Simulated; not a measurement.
Take a crystal in which Ga has been replaced by B on all its sites, with the cell rescaled by a rough guess (in some cases also distorted within its space group) and nothing relaxed:

```
Mg B
1.0
     3.07970    0.00000    0.00000
    -1.53985    2.66710    0.00000
     0.00000    0.00000    9.49313
Mg B
3 1
Direct
  0.66667 0.33333 0.00000
  0.00000 0.00000 0.74247
  0.00000 0.00000 0.25753
  0.66667 0.33333 0.50000
```

All numbers below come from DFT PBE, scalar-relativistic, plane waves, PAW.

Settings: cutoff 420 eV, Γ-centred mesh 15×15×6 on the computed 4-atom cell, Gaussian smearing of 0.10 eV; no spin polarisation.

(1) What pressure does the cell carry?

(2) Is it a metal on this mesh?

(3) What is its energy against the elements in their standard states?

Answers

(1) The pressure is -2.9 GPa (positive in compression), so the cell would contract.

(2) Yes, a band crosses the Fermi level.

(3) +0.773 eV/atom at this unrelaxed geometry, with the elements in the same functional.

Run times: 3 timed runs behind this (inputs of 2 to 12 atoms) needed 0.82 to 28 s of wall time each, on 1 to 8 threads (processor not recorded). Among them: PBE single point, 28 s on one thread. The program was a development build.
